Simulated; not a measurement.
# PbClF: the cell at several levels of theory

How does the equilibrium cell of the known phase of PbClF (P4/nmm) with 6 atoms a cell depend on the functional? It is relaxed with PBE-D3(BJ), r2SCAN+rVV10 and PBE-D4.

Program: an electronic-structure code. PAW datasets, plane waves, zero pressure. Computed at 0 K without zero-point motion; spin polarisation is off.

## 1. The system as given

Space group P4/nmm (No. 129), tetragonal; conventional cell a = 4.106 Å, c = 7.230 Å, 20.32 Å³ an atom. Near Pb stand 4 F at 2.51 Å and 5 Cl at 3.10–3.25 Å; near Cl stand 5 Pb at 3.10–3.25 Å and 4 F at 3.26 Å; near F stand 4 Pb at 2.51 Å and 4 Cl at 3.26 Å.

As a file:

```cif
data_structure
_symmetry_space_group_name_H-M 'P 1'
_symmetry_Int_Tables_number 1
_cell_length_a 4.1060
_cell_length_b 4.1060
_cell_length_c 7.2300
_cell_angle_alpha 90.000
_cell_angle_beta 90.000
_cell_angle_gamma 90.000
_cell_volume 121.89
loop_
_atom_site_label
_atom_site_type_symbol
_atom_site_fract_x
_atom_site_fract_y
_atom_site_fract_z
_atom_site_occupancy
Pb1 Pb 0.00000 0.50000 0.20000 1
Pb2 Pb 0.50000 0.00000 0.80000 1
Cl1 Cl 0.00000 0.50000 0.65000 1
Cl2 Cl 0.50000 0.00000 0.35000 1
F1 F 0.00000 0.00000 0.00000 1
F2 F 0.50000 0.50000 0.00000 1
```

## 2. Relaxing with PBE-D3(BJ)

Input file input.yaml:

```yaml
crystal:
  lattice:
    - [4.106, 0.0, 0.0]
    - [0.0, 4.106, 0.0]
    - [0.0, 0.0, 7.23]
  atoms:
    - { symbol: Pb, position: [0.0, 0.5, 0.2] }
    - { symbol: Pb, position: [0.5, 0.0, 0.8] }
    - { symbol: Cl, position: [0.0, 0.5, 0.65] }
    - { symbol: Cl, position: [0.5, 0.0, 0.35] }
    - { symbol: F, position: [0.0, 0.0, 0.0] }
    - { symbol: F, position: [0.5, 0.5, 0.0] }
kpoints:
  mp_grid: { grid: [6, 6, 4] }
hamiltonian:
  xc: pbe
  dispersion: d3bj
scf:
  occupations: { method: fermi_dirac, width: 0.02 }
relax:
  f_tol: 0.005
  cell: {}
output:
  write_density: true
  write_potential: true
  elf: true
  volumetric_format: npy
```

The run is started by

```bash
> dft run input.yaml --threads 2 --pin off --max-ram 29491MiB --backend cpu --events-out ev --progress --plain --runs-dir out
```

Log:

```text
Engine: dft, x86_64-unknown-linux-gnu
Pseudopotentials: kind: paw
Pseudopotential: Pb, paw, valence charge 14, recommended cutoff 420 eV (normal), Pb.paw
Pseudopotential: Cl, paw, valence charge 7, recommended cutoff 420 eV (normal), Cl.paw
Pseudopotential: F, paw, valence charge 7, recommended cutoff 420 eV (normal), F.paw
Functional definition: PBE
  parameter kappa = 0.804
  parameter beta = 0.06672455060314922
  exchange = pbe_x(kappa = kappa, mu = beta*pi^2/3)
  correlation = pbe_c(beta = beta)
Crystal: 6 atoms, lattice volume = 121.892 Å³
Basis set: ecut = 420 eV, 2385 PW (Γ), exchange–correlation on 60×60×100 points (8 copies of the dense FFT grid, shifted against one another)
Bands: 34, of which v1, the nominal top of the filled ones, is band 28 counted from 1 (27 counted from 0)
Symmetry: 16 space group operations
Space group: P4/nmm (ITA 129), of the structure as read, at distance tolerance 5.0e-5 Å
k-points: 30 of 144
Non-local potential: Pb, projectors of the file, l = 0: 2, l = 1: 2, l = 2: 2, l = 3: 2
Non-local potential: Cl, projectors of the file, l = 0: 2, l = 1: 2, l = 2: 2
Non-local potential: F, projectors of the file, l = 0: 2, l = 1: 2, l = 2: 1
PAW form: soft (Blöchl's): semilocal exchange-correlation on the pseudo side does not see the compensation charge
PAW one-centre angular grid: Pb, 590 points (default); XC on 64 Gauss nodes
PAW one-centre angular grid: Cl, 110 points (default); XC on 64 Gauss nodes
PAW one-centre angular grid: F, 110 points (default); XC on 64 Gauss nodes
Initial density: superposition of atomic densities (neutral atoms: chi_scale 0, normalization atom), corrected by the library's trained network
Initial wavefunctions: pseudopotential atomic-orbital guess
Functional: x = pbe(κ = 0.804, μ = 0.2195149727645171), c = pbe(β = 0.06672455060314922)
SCF iter   1: F=—  HF=-27595.041620 eV  |F-HF|=—  |Δ(HF+E_count)|=         —  Δρ=9.16e-4  dr2=6.66e-4  ethr=1.77e-3  ⟨swp⟩=7.6  Hψ=4530  notcnv=0
preconditioner: auto → Resta (q_TF=auto, 2.397 Å⁻¹)  ε∞=3.8  [insulator: Δε(μ)=3.360 eV  Ē_g=14.922 eV  σ=0.020 eV  W_gap=1.00  n_scr=36 (ndim 8)  ℏωp=25.2 eV  f_vac=0.014  D(μ)=0.00/eV (n_scr^D=0)  ε∞_Penn≈3.8]
SCF iter   2: F=—  HF=-27595.043666 eV  |F-HF|=—  |Δ(HF+E_count)|=   2.05e-3  Δρ=4.84e-4  dr2=1.22e-4  ethr=1.19e-6  ⟨swp⟩=2.8  Hψ=2389  notcnv=0  defer=15
SCF iter   3: F=—  HF=-27595.043984 eV  |F-HF|=—  |Δ(HF+E_count)|=   3.18e-4  Δρ=2.06e-4  dr2=2.77e-5  ethr=2.17e-7  ⟨swp⟩=2.0  Hψ=1807  notcnv=0  defer=15
SCF iter   4: F=—  HF=-27595.043952 eV  |F-HF|=—  |Δ(HF+E_count)|=   3.24e-5  Δρ=6.15e-5  dr2=3.02e-6  ethr=4.95e-8  ⟨swp⟩=2.0  Hψ=1802  notcnv=0  defer=15
SCF iter   5: F=—  HF=-27595.043956 eV  |F-HF|=—  |Δ(HF+E_count)|=   4.04e-6  Δρ=1.25e-5  dr2=1.49e-7  ethr=5.39e-9  ⟨swp⟩=2.0  Hψ=1405  notcnv=0  defer=15
SCF iter   6: F=-27595.043956 eV  HF=-27595.043956 eV  |F-HF|=2.14e-8  |Δ(HF+E_count)|=   2.92e-7  Δρ=3.68e-6  dr2=1.32e-8  ethr=1.79e-10  ⟨swp⟩=8.7  Hψ=6494  notcnv=0
SCF 1 converged in 6 iterations: F = -27595.043956 eV  dr2 = 1.32e-8
relax step   1: F+E_penalty+E_count = -27595.04395615 eV  Δ(F+E_penalty+E_count) = +0.000e0 eV  max|allowed force component| = 5.400e-1 eV/Å  Δτ_max = 0.0000 Å  P = +1.161 GPa  Ω = 121.892 Å³  (6 SCF iters, dr2 threshold 1.00e-7 eV, accepted)
Crystal: 6 atoms, lattice volume = 123.432 Å³
Basis set: ecut = 420 eV, 2393 PW (Γ), exchange–correlation on 60×60×100 points (8 copies of the dense FFT grid, shifted against one another)
Initial density: handed on by an earlier stage of this run
Initial wavefunctions: those handed on with the density
iter 1 solved again at ethr=1.19e-4 eV; its pass at ethr=3.10e-3 eV (dr2=6.68e-2 eV) is discarded
SCF iter   1: F=—  HF=-27595.060479 eV  |F-HF|=—  |Δ(HF+E_count)|=         —  Δρ=7.55e-3  dr2=6.69e-2  ethr=1.19e-4  ⟨swp⟩=1.6  Hψ=5227  notcnv=0
preconditioner: auto → Resta (q_TF=auto, 2.392 Å⁻¹)  ε∞=3.9  [insulator: Δε(μ)=3.585 eV  Ē_g=14.706 eV  σ=0.020 eV  W_gap=1.00  n_scr=36 (ndim 8)  ℏωp=25.0 eV  f_vac=0.014  D(μ)=0.00/eV (n_scr^D=0)  ε∞_Penn≈3.9]
SCF iter   2: F=—  HF=-27595.045856 eV  |F-HF|=—  |Δ(HF+E_count)|=   1.46e-2  Δρ=4.12e-3  dr2=1.54e-2  ethr=1.19e-4  ⟨swp⟩=3.0  Hψ=1965  notcnv=0
SCF iter   3: F=—  HF=-27595.043814 eV  |F-HF|=—  |Δ(HF+E_count)|=   2.04e-3  Δρ=1.72e-3  dr2=4.45e-3  ethr=2.74e-5  ⟨swp⟩=2.0  Hψ=2040  notcnv=0
SCF iter   4: F=—  HF=-27595.043258 eV  |F-HF|=—  |Δ(HF+E_count)|=   5.57e-4  Δρ=8.28e-4  dr2=6.61e-4  ethr=7.94e-6  ⟨swp⟩=2.0  Hψ=1908  notcnv=0
SCF iter   5: F=—  HF=-27595.043287 eV  |F-HF|=—  |Δ(HF+E_count)|=   2.93e-5  Δρ=1.50e-4  dr2=3.23e-5  ethr=1.18e-6  ⟨swp⟩=2.0  Hψ=1761  notcnv=0
SCF iter   6: F=—  HF=-27595.043296 eV  |F-HF|=—  |Δ(HF+E_count)|=   9.38e-6  Δρ=3.27e-5  dr2=1.91e-6  ethr=5.77e-8  ⟨swp⟩=2.0  Hψ=1857  notcnv=0
SCF iter   7: F=-27595.043298 eV  HF=-27595.043298 eV  |F-HF|=1.51e-7  |Δ(HF+E_count)|=   1.46e-6  Δρ=8.76e-6  dr2=1.07e-7  ethr=1.07e-9  ⟨swp⟩=9.0  Hψ=6965  notcnv=0
SCF 2 converged in 7 iterations: F = -27595.043298 eV  dr2 = 1.07e-7
relax step   2: F+E_penalty+E_count = -27595.04329800 eV  Δ(F+E_penalty+E_count) = +6.582e-4 eV  max|allowed force component| = 5.377e-1 eV/Å  Δτ_max = 0.1107 Å  P = -0.884 GPa  Ω = 123.432 Å³  energy of the carried Pulay correction = -1.934e-3 eV  (7 SCF iters, dr2 threshold 6.00e-7 eV, accepted)
Crystal: 6 atoms, lattice volume = 122.951 Å³
iter 1 solved again at ethr=2.77e-5 eV; its pass at ethr=3.10e-3 eV (dr2=1.55e-2 eV) is discarded
SCF iter   1: F=—  HF=-27595.081849 eV  |F-HF|=—  |Δ(HF+E_count)|=         —  Δρ=3.78e-3  dr2=1.59e-2  ethr=2.77e-5  ⟨swp⟩=2.5  Hψ=5251  notcnv=0
preconditioner: auto → Resta (q_TF=auto, 2.393 Å⁻¹)  ε∞=3.9  [insulator: Δε(μ)=3.551 eV  Ē_g=14.792 eV  σ=0.020 eV  W_gap=1.00  n_scr=36 (ndim 8)  ℏωp=25.1 eV  f_vac=0.014  D(μ)=0.00/eV (n_scr^D=0)  ε∞_Penn≈3.9]
SCF iter   2: F=—  HF=-27595.078118 eV  |F-HF|=—  |Δ(HF+E_count)|=   3.73e-3  Δρ=2.05e-3  dr2=3.83e-3  ethr=2.77e-5  ⟨swp⟩=3.0  Hψ=1980  notcnv=0
SCF iter   3: F=—  HF=-27595.077418 eV  |F-HF|=—  |Δ(HF+E_count)|=   6.99e-4  Δρ=8.71e-4  dr2=1.09e-3  ethr=6.84e-6  ⟨swp⟩=2.0  Hψ=2039  notcnv=0
SCF iter   4: F=—  HF=-27595.077254 eV  |F-HF|=—  |Δ(HF+E_count)|=   1.65e-4  Δρ=3.94e-4  dr2=1.51e-4  ethr=1.95e-6  ⟨swp⟩=2.1  Hψ=1837  notcnv=0
SCF iter   5: F=—  HF=-27595.077237 eV  |F-HF|=—  |Δ(HF+E_count)|=   1.66e-5  Δρ=7.74e-5  dr2=8.26e-6  ethr=2.69e-7  ⟨swp⟩=2.0  Hψ=1734  notcnv=0
SCF iter   6: F=-27595.077243 eV  HF=-27595.077243 eV  |F-HF|=2.75e-7  |Δ(HF+E_count)|=   6.07e-6  Δρ=1.70e-5  dr2=5.10e-7  ethr=1.07e-9  ⟨swp⟩=6.9  Hψ=7024  notcnv=0
SCF 3 converged in 6 iterations: F = -27595.077243 eV  dr2 = 5.10e-7
relax step   3: F+E_penalty+E_count = -27595.07724328 eV  Δ(F+E_penalty+E_count) = -3.395e-2 eV  max|allowed force component| = 1.456e-2 eV/Å  Δτ_max = 0.0550 Å  P = -0.150 GPa  Ω = 122.951 Å³  energy of the carried Pulay correction = -1.332e-3 eV  (6 SCF iters, dr2 threshold 6.00e-7 eV, accepted)
Crystal: 6 atoms, lattice volume = 122.655 Å³
iter 1 solved again at ethr=3.00e-7 eV; its pass at ethr=3.10e-3 eV (dr2=1.68e-4 eV) is discarded
SCF iter   1: F=—  HF=-27595.077907 eV  |F-HF|=—  |Δ(HF+E_count)|=         —  Δρ=2.14e-4  dr2=1.54e-4  ethr=3.00e-7  ⟨swp⟩=2.7  Hψ=4974  notcnv=0
preconditioner: auto → Resta (q_TF=auto, 2.394 Å⁻¹)  ε∞=3.9  [insulator: Δε(μ)=3.519 eV  Ē_g=14.802 eV  σ=0.020 eV  W_gap=1.00  n_scr=36 (ndim 8)  ℏωp=25.1 eV  f_vac=0.011  D(μ)=0.00/eV (n_scr^D=0)  ε∞_Penn≈3.9]
SCF iter   2: F=—  HF=-27595.077873 eV  |F-HF|=—  |Δ(HF+E_count)|=   3.46e-5  Δρ=1.32e-4  dr2=2.08e-5  ethr=2.74e-7  ⟨swp⟩=2.7  Hψ=1702  notcnv=0
SCF iter   3: F=—  HF=-27595.077846 eV  |F-HF|=—  |Δ(HF+E_count)|=   2.73e-5  Δρ=5.32e-5  dr2=6.54e-6  ethr=3.72e-8  ⟨swp⟩=2.1  Hψ=1812  notcnv=0
SCF iter   4: F=—  HF=-27595.077844 eV  |F-HF|=—  |Δ(HF+E_count)|=   1.41e-6  Δρ=1.88e-5  dr2=4.81e-7  ethr=1.17e-8  ⟨swp⟩=2.6  Hψ=1389  notcnv=0
SCF iter   5: F=-27595.077844 eV  HF=-27595.077844 eV  |F-HF|=2.37e-8  |Δ(HF+E_count)|=   6.70e-8  Δρ=4.89e-6  dr2=1.90e-8  ethr=1.57e-10  ⟨swp⟩=8.0  Hψ=6427  notcnv=0
SCF 4 converged in 5 iterations: F = -27595.077844 eV  dr2 = 1.90e-8
relax step   4: F+E_penalty+E_count = -27595.07784432 eV  Δ(F+E_penalty+E_count) = -6.010e-4 eV  max|allowed force component| = 5.192e-3 eV/Å  Δτ_max = 0.0037 Å  P = -0.016 GPa  Ω = 122.655 Å³  energy of the carried Pulay correction = -9.605e-4 eV  (5 SCF iters, dr2 threshold 8.80e-8 eV, accepted)
Crystal: 6 atoms, lattice volume = 122.585 Å³
iter 1 solved again at ethr=1.55e-8 eV; its pass at ethr=3.10e-3 eV (dr2=8.66e-6 eV) is discarded
SCF iter   1: F=—  HF=-27595.077988 eV  |F-HF|=—  |Δ(HF+E_count)|=         —  Δρ=7.09e-5  dr2=8.66e-6  ethr=1.55e-8  ⟨swp⟩=3.1  Hψ=5237  notcnv=0
preconditioner: auto → Resta (q_TF=auto, 2.394 Å⁻¹)  ε∞=3.9  [insulator: Δε(μ)=3.521 eV  Ē_g=14.805 eV  σ=0.020 eV  W_gap=1.00  n_scr=36 (ndim 8)  ℏωp=25.1 eV  f_vac=0.011  D(μ)=0.00/eV (n_scr^D=0)  ε∞_Penn≈3.9]
SCF iter   2: F=—  HF=-27595.077955 eV  |F-HF|=—  |Δ(HF+E_count)|=   3.31e-5  Δρ=3.56e-5  dr2=1.25e-6  ethr=1.55e-8  ⟨swp⟩=3.0  Hψ=1804  notcnv=0
SCF iter   3: F=—  HF=-27595.077956 eV  |F-HF|=—  |Δ(HF+E_count)|=   1.18e-6  Δρ=1.86e-5  dr2=3.38e-7  ethr=2.23e-9  ⟨swp⟩=2.2  Hψ=1861  notcnv=0
SCF iter   4: F=—  HF=-27595.077956 eV  |F-HF|=—  |Δ(HF+E_count)|=   1.25e-8  Δρ=5.94e-6  dr2=5.04e-8  ethr=6.03e-10  ⟨swp⟩=2.0  Hψ=1804  notcnv=0
SCF iter   5: F=-27595.077956 eV  HF=-27595.077956 eV  |F-HF|=2.06e-9  |Δ(HF+E_count)|=   1.12e-8  Δρ=1.20e-6  dr2=2.43e-9  ethr=1.30e-11  ⟨swp⟩=5.5  Hψ=5941  notcnv=0
SCF 5 converged in 5 iterations: F = -27595.077956 eV  dr2 = 2.43e-9
relax step   5: F+E_penalty+E_count = -27595.07795586 eV  Δ(F+E_penalty+E_count) = -1.115e-4 eV  max|allowed force component| = 6.783e-3 eV/Å  Δτ_max = 0.0007 Å  P = +0.011 GPa  Ω = 122.585 Å³  energy of the carried Pulay correction = -8.734e-4 eV  (5 SCF iters, dr2 threshold 7.28e-9 eV, accepted)
Crystal: 6 atoms, lattice volume = 122.594 Å³
iter 1 solved again at ethr=1.46e-8 eV; its pass at ethr=3.10e-3 eV (dr2=8.19e-6 eV) is discarded
SCF iter   1: F=—  HF=-27595.078000 eV  |F-HF|=—  |Δ(HF+E_count)|=         —  Δρ=7.22e-5  dr2=9.91e-6  ethr=1.46e-8  ⟨swp⟩=3.0  Hψ=4993  notcnv=0
preconditioner: auto → Resta (q_TF=auto, 2.394 Å⁻¹)  ε∞=3.9  [insulator: Δε(μ)=3.523 eV  Ē_g=14.803 eV  σ=0.020 eV  W_gap=1.00  n_scr=36 (ndim 8)  ℏωp=25.1 eV  f_vac=0.011  D(μ)=0.00/eV (n_scr^D=0)  ε∞_Penn≈3.9]
SCF iter   2: F=—  HF=-27595.077961 eV  |F-HF|=—  |Δ(HF+E_count)|=   3.83e-5  Δρ=4.07e-5  dr2=2.64e-6  ethr=1.46e-8  ⟨swp⟩=2.0  Hψ=1227  notcnv=0
SCF iter   3: F=—  HF=-27595.077963 eV  |F-HF|=—  |Δ(HF+E_count)|=   1.95e-6  Δρ=1.12e-5  dr2=1.50e-7  ethr=4.71e-9  ⟨swp⟩=2.3  Hψ=1356  notcnv=0
SCF iter   4: F=—  HF=-27595.077963 eV  |F-HF|=—  |Δ(HF+E_count)|=   9.98e-9  Δρ=8.18e-6  dr2=5.35e-8  ethr=2.68e-10  ⟨swp⟩=2.0  Hψ=1859  notcnv=0
SCF iter   5: F=-27595.077963 eV  HF=-27595.077963 eV  |F-HF|=1.52e-9  |Δ(HF+E_count)|=   8.94e-9  Δρ=1.51e-6  dr2=1.98e-9  ethr=5.13e-12  ⟨swp⟩=5.6  Hψ=5897  notcnv=0
SCF 6 converged in 5 iterations: F = -27595.077963 eV  dr2 = 1.98e-9
relax step   6: F+E_penalty+E_count = -27595.07796332 eV  Δ(F+E_penalty+E_count) = -7.466e-6 eV  max|allowed force component| = 4.954e-4 eV/Å  Δτ_max = 0.0022 Å  P = -0.002 GPa  Ω = 122.594 Å³  energy of the carried Pulay correction = -8.846e-4 eV  (5 SCF iters, dr2 threshold 2.88e-9 eV, accepted)
Initial wavefunctions: pseudopotential atomic-orbital guess (no wavefunctions were taken with the density)
iter 1 solved again at ethr=1.10e-7 eV; its pass at ethr=3.10e-3 eV (dr2=6.18e-5 eV) is discarded
SCF iter   1: F=—  HF=-27595.078966 eV  |F-HF|=—  |Δ(HF+E_count)|=         —  Δρ=3.88e-5  dr2=2.70e-7  ethr=1.10e-7  ⟨swp⟩=3.0  Hψ=7289  notcnv=0
SCF iter   2: F=—  HF=-27595.078938 eV  |F-HF|=—  |Δ(HF+E_count)|=   2.75e-5  Δρ=1.71e-5  dr2=9.01e-8  ethr=4.81e-10  ⟨swp⟩=2.0  Hψ=1860  notcnv=0
SCF iter   3: F=—  HF=-27595.078939 eV  |F-HF|=—  |Δ(HF+E_count)|=   3.27e-7  Δρ=8.32e-6  dr2=1.04e-8  ethr=1.61e-10  ⟨swp⟩=2.0  Hψ=1283  notcnv=0
SCF iter   4: F=—  HF=-27595.078939 eV  |F-HF|=—  |Δ(HF+E_count)|=   8.26e-8  Δρ=3.81e-7  dr2=1.06e-10  ethr=1.86e-11  ⟨swp⟩=2.0  Hψ=1775  notcnv=0
SCF iter   5: F=-27595.078939 eV  HF=-27595.078939 eV  |F-HF|=1.46e-11  |Δ(HF+E_count)|=  7.28e-11  Δρ=1.10e-7  dr2=1.61e-11  ethr=1.00e-12  ⟨swp⟩=6.1  Hψ=4840  notcnv=0
SCF 7 converged in 5 iterations: F = -27595.078939 eV  dr2 = 1.61e-11
relax step   7: F+E_penalty+E_count = -27595.07893871 eV  Δ(F+E_penalty+E_count) = -9.754e-4 eV  max|allowed force component| = 5.045e-4 eV/Å  Δτ_max = 0.0000 Å  P = +0.014 GPa  Ω = 122.594 Å³  stress off target by 1.60e-2 GPa  SCF on the basis re-selected at this cell (its energy is not comparable with the rows above)  (5 SCF iters)
basis re-selected at this cell: Δ(F+E_penalty+E_count) = -9.754e-4 eV, ΔP = +0.016 GPa vs the last step (what re-selecting the basis moved, of the pressure what is left beyond the Pulay correction that the steps carried, after the strain that the cell walked since its last selection, with what the two solves' SCF thresholds leave and, on support functions, any second-order correction that the steps lacked; it is no measure of the basis error at this ecutwfc). This SCF's stress stands 1.60e-2 GPa from its target on what of the cell is left free (relax.cell.stress_tol is 5.00e-2 GPa) and its largest allowed force component is 5.05e-4 eV/Å (relax.f_tol is 5.00e-3 eV/Å): within both
SCF converged after 5 iterations
Free energy (F): -27595.078939 eV
Harris-Foulkes:  -27595.078939 eV  (|F-HF|=1.46e-11)
Internal energy: -27595.078939 eV  (E = F + TS)
E sigma→0 (E₀):  -27595.078939 eV
Fermi energy:    7.326583 eV
--- Per-component energies (eV) ---
  E_band       = -196.933447
  E_kinetic    = 1306.295905
  E_local      = -4099.875050  (includes V_loc(G=0)·N_el)
  E_nonlocal   = 904.121478
  E_hartree    = 1594.287835
  E_xc         = -817.581727
  E_vxc        = -715.543623  (∫ρ·V_xc dr)
  E_paw        = -22522.153735  (= ΣΔE_a)
  E_vpaw       = -780.512165  (= ΣTr[D̂ρ^β])
  E_aug_tail   = 0.004388  (compensation charges beyond the density's cutoff)
  E_ewald      = -3958.834255
  E_disp       = -1.343777  (pairwise vdW)
  E_smearing   = -0.000000  (= −TS)
  E_closure    = 0.000000  (closes the sum)
  Σ components = -27595.078939   (vs F -27595.078939, Δ=0.00e0)
--- Forces (eV/Å), atoms counted from 1 ---
  atom   1  Pb     0.00000000    -0.00000000     0.00048432
  atom   2  Pb    -0.00000000     0.00000000    -0.00048432
  atom   3  Cl    -0.00000000    -0.00000000     0.00050453
  atom   4  Cl     0.00000000     0.00000000    -0.00050453
  atom   5  F      0.00000000     0.00000000     0.00000000
  atom   6  F     -0.00000000    -0.00000000     0.00000000
  max |Σ_I F_I| component: 6.94e-18 eV/Å
--- Stress (GPa, compression-positive) ---
        0.012895       0.000000       0.000000
        0.000000       0.012895       0.000000
        0.000000       0.000000       0.015984
  P = ⅓ Tr σ = 0.0139 GPa (0.139 kbar)
--- Band table (eV; the first three rows and the last of 30) ---
  k-point 0: bands = ["-15.9579", "-15.5380", "-9.4963", "-9.4860", "-9.4552", "-9.4552", "-9.4405", "-9.4120", "-9.4072", "-9.4072", "-9.4007", "-9.3612", "-7.8637", "-7.2937", "-1.0689", "0.4863", "1.8592", "1.8592", "2.9779", "3.3469", "3.3469", "3.7257", "3.7951", "4.1088", "4.1088", "4.6254", "4.6254", "5.3390", "10.0659", "11.0838", "12.0629", "12.0629", "13.0069", "13.0069"]
  k-point 1: bands = ["-15.9578", "-15.5380", "-9.4872", "-9.4863", "-9.4536", "-9.4536", "-9.4473", "-9.4118", "-9.4089", "-9.4089", "-9.4009", "-9.3609", "-7.8753", "-7.2886", "-0.9207", "0.2305", "1.8793", "1.8793", "2.9775", "3.3443", "3.3443", "3.4617", "3.9871", "3.9871", "4.2936", "4.7306", "4.7306", "5.4595", "9.5375", "10.9093", "12.1924", "12.1924", "12.8649", "12.8649"]
  k-point 2: bands = ["-15.9576", "-15.5380", "-9.4866", "-9.4699", "-9.4622", "-9.4518", "-9.4518", "-9.4115", "-9.4107", "-9.4107", "-9.4011", "-9.3606", "-7.8867", "-7.2838", "-0.6789", "-0.1075", "1.9002", "1.9002", "2.9776", "3.3409", "3.3409", "3.3666", "3.8921", "3.8921", "4.6539", "4.8091", "4.8091", "5.5631", "9.0864", "10.6765", "12.4702", "12.4702", "12.5743", "12.5743"]
  k-point 29: bands = ["-15.7320", "-15.7320", "-9.5290", "-9.5290", "-9.4232", "-9.4232", "-9.4165", "-9.4165", "-9.3920", "-9.3920", "-9.3354", "-9.3354", "-7.2232", "-7.2232", "-0.9308", "-0.9308", "1.6539", "1.6539", "3.1701", "3.1701", "3.5710", "3.5710", "3.6390", "3.6390", "3.7980", "3.7980", "4.5861", "4.5861", "10.6722", "10.6722", "11.5941", "11.5941", "12.3063", "12.3063"]
--- Relaxed structure (6 steps of the walk, 6 accepted, 1 SCFs on fresh bases) ---
  F+E_penalty+E_count = -27595.07893871 eV   max|allowed force component| = 5.045e-4 eV/Å   (the final SCF, on the basis selected at the relaxed cell)
  cell:  # Å, volume = 122.5941 Å³
    - [4.112790828155179, 2.3923531775511973e-34, 2.4521613622712317e-33]
    - [2.3923531775511973e-34, 4.112790828155179, -5.532316723087143e-34]
    - [4.1774399887991134e-33, -9.741512398421833e-34, 7.24763719231661]
  atoms:
    - { symbol: Pb, position: [1.8725459409267628e-33, 0.5, 0.20795971460833532] }
    - { symbol: Pb, position: [0.5, -4.88596450414853e-36, 0.7920402853916648] }
    - { symbol: Cl, position: [3.18589311523435e-33, 0.5, 0.6457651308529804] }
    - { symbol: Cl, position: [0.5, 9.771929008296953e-37, 0.35423486914701946] }
    - { symbol: F, position: [-5.062836446458628e-33, 9.771929008296977e-37, -1.5995606048656597e-19] }
    - { symbol: F, position: [0.5, 0.5, -1.5995606048656588e-19] }
```

It took 22 s on 2 threads of AMD EPYC 7R13 (Zen 3), shared host; peak memory 0.58 GiB.

Ionic steps:

| step | energy change (meV/atom) | largest force (eV/Å) | pressure (GPa) | volume (Å³/atom) |
| --- | --- | --- | --- | --- |
| 1 | 0.0 | 0.5400 | 1.16 | 20.315 |
| 2 | 0.1 | 0.5377 | -0.88 | 20.572 |
| 3 | -5.5 | 0.0146 | -0.15 | 20.492 |
| 4 | -5.6 | 0.0052 | -0.02 | 20.442 |
| 5 | -5.7 | 0.0068 | 0.01 | 20.431 |
| 6 | -5.7 | 0.0005 | 0.00 | 20.432 |
| 7 | -5.8 | 0.0005 | 0.01 | 20.432 |

Step 7 solves the same cell on a plane-wave basis chosen anew, so the energy can jump there without a move.

The table lists every geometry solved, with passes on a fresh basis, whose energies don't compare exactly with the rows above.

|  | before | after | change |
| --- | --- | --- | --- |
| a (Å) | 4.106 | 4.113 | +0.17 % |
| c (Å) | 7.230 | 7.248 | +0.24 % |
| volume (Å³/atom) | 20.315 | 20.432 | +0.58 % |
| shortest distance (Å) | 2.511 | 2.550 | +1.53 % |
| space group | P4/nmm | P4/nmm | same |

Density in a lattice plane of the grid's cell (edges 4.11 and 7.25 Å, at 0.000 of the third edge), which holds Pb and Cl and F.

Ten even steps from ' ' (-0.03 e/Å³) to '@' (14.02 e/Å³):
```
==--                      --
            ......          
          ..------..        
          ::++**++::        
          ..--++--..        
            ......          
                            
                            
                            
                            
              ..            
          ....  ....        
          ..      ..        
          ..........        
                            
                            
                            
                            
==--                      --
@@**..                  ..**
```
Columns run along the first of these edges and rows up along the second, over one cell in 14 and 20 even steps from the bottom left corner. Atoms in the plane (fractional): Pb at (0.50, 0.79), Cl at (0.50, 0.35), F at (1.00, 1.00).

ELF in the same plane.

Values, 12 rows by 6 columns:
```
0.80 0.44 0.27 0.46 0.27 0.44
0.16 0.12 0.40 0.02 0.40 0.12
0.02 0.20 0.42 0.03 0.42 0.20
0.02 0.08 0.40 0.45 0.40 0.08
0.01 0.02 0.08 0.13 0.08 0.02
0.01 0.09 0.63 0.80 0.63 0.09
0.01 0.44 0.86 0.76 0.86 0.44
0.02 0.50 0.86 0.36 0.86 0.50
0.02 0.19 0.82 0.86 0.82 0.19
0.16 0.04 0.20 0.55 0.20 0.04
0.80 0.57 0.02 0.02 0.02 0.57
0.41 0.77 0.05 0.12 0.05 0.77
```
Columns run along the first of these edges and rows up along the second, over one cell in 6 and 12 even steps from the bottom left corner. Atoms in the plane (fractional): Pb at (0.50, 0.79), Cl at (0.50, 0.35), F at (1.00, 1.00).

Both are smooth fields of the valence electrons: close to the nuclei they are not physical.

Maxima of ELF outside the ion cores: 0.89 in the shell around Cl, 0.8 Å from Cl; 0.81 in the shell around F, 0.6 Å from F.

(Part 1 of 3 ends here.)
